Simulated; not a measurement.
# Calculated ³⁵Cl NMR of the central transition for YCl₃

Cell: a COD entry, ions relaxed with PBE at fixed cell.

Space group C2/m (No. 12); a = 6.9200, b = 11.9400, c = 6.4400 Å, β = 111.00°.

```csv
site,Wyckoff,site symmetry,x,y,z
Y,4g,2,0.5000,0.6663,0.0000
Cl3,4i,m,0.2149,0.0000,0.2478
Cl5,8j,1,0.2385,0.1808,0.7580
```

One atom of each set is listed; the run and its k-mesh use a cell of 8 atoms with edges of 6.90, 6.90, 6.44 Å.

Method: Kohn–Sham DFT, PBE, plane waves and PAW, scalar-relativistic, 420 eV cutoff, Γ-centred 6×6×6 k-points, Fermi–Dirac smearing 0.01 eV.

³⁵Cl has I = 3/2 and Q = -81.12 mb (Pyykkö 2018); at 7.05 T its Larmor frequency is ν₀ = 29.4 MHz. Only the quadrupole interaction is simulated: positions count from each site's isotropic chemical shift, and shift anisotropy, dipolar and J coupling are left out.

Task: What does the ³⁵Cl spectrum (static powder) show for each site?

Result: 

| site | first shell | C_Q (MHz) | η | P_Q (MHz) | δ_QIS (ppm) | breadth (kHz) |
| --- | --- | --- | --- | --- | --- | --- |
| Cl3 | 2 Y at 2.65 Å, angle 97° | 8.55 | 0.51 | 8.91 | -2291 | 472 |
| Cl5 | 2 Y at 2.65 Å, angle 98° | 8.50 | 0.53 | 8.90 | -2282 | 473 |

δ_QIS = −(ν_Q²/30ν₀²)[I(I+1) − 3/4](1 + η²/3) × 10⁶ ppm with ν_Q = 3|C_Q|/[2I(2I−1)]; it falls as 1/B₀² in ppm, and the breadth as 1/B₀ in kHz.

At Cl3 and Cl5 V_zz stands upright on the plane of its two bonds (within 3°) in each case.

Without spin–orbit coupling (the program notes it for Y) the gradients can shift by some per cent, and by up to a factor of two, as the program warns.

The run behind this (8 atoms in its input) took 99 s (wall time) on one thread of Arm Neoverse V2, with a peak memory of 0.82 GiB. The command was `dft run input.yaml --threads 1 --pin off --max-ram 3072MiB --backend cpu --events-out ev --progress --plain --runs-dir out`. The host was shared, so the time is rough. The program was a development build.
